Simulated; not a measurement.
The system is SnSb.

```
Sb Sn
1.0
     0.00000    3.06500    3.06500
     3.06500    0.00000    3.06500
     3.06500    3.06500    0.00000
Sb Sn
1 1
Direct
  0.50000 0.50000 0.50000
  0.00000 0.00000 0.00000
```

Measurements of this composition are mostly on another form, of space group No. 166.

Base run:

| Property | Result |
| --- | --- |
| Program | unnamed code |
| Functional | PBE |
| Potentials or basis | all-electron LAPW, scalar-relativistic |
| Cutoff | 202 eV (chosen from the basis error) |
| Basis error allowed | 0.001 eV/atom |
| k mesh | 8 × 8 × 8 |
| Occupations | gaussian, width 0.02 eV |
| Spin | no spin polarisation |

Its results: pressure 1.6 GPa.

Q: The run is repeated on the same cell with these changes: functional from PBE to RPBE; occupations from gaussian, width 0.02 eV to gaussian, width 0.05 eV. What comes out?

A: Pressure 3.0 GPa.

Wall-clock times with 2 atoms in the input: PBE single point, 8.4 s; RPBE single point, 8.6 s. They ran on one thread of Arm Neoverse V1. Each time covers all that its run computed. The hosts were shared with other jobs. The program was a development build.
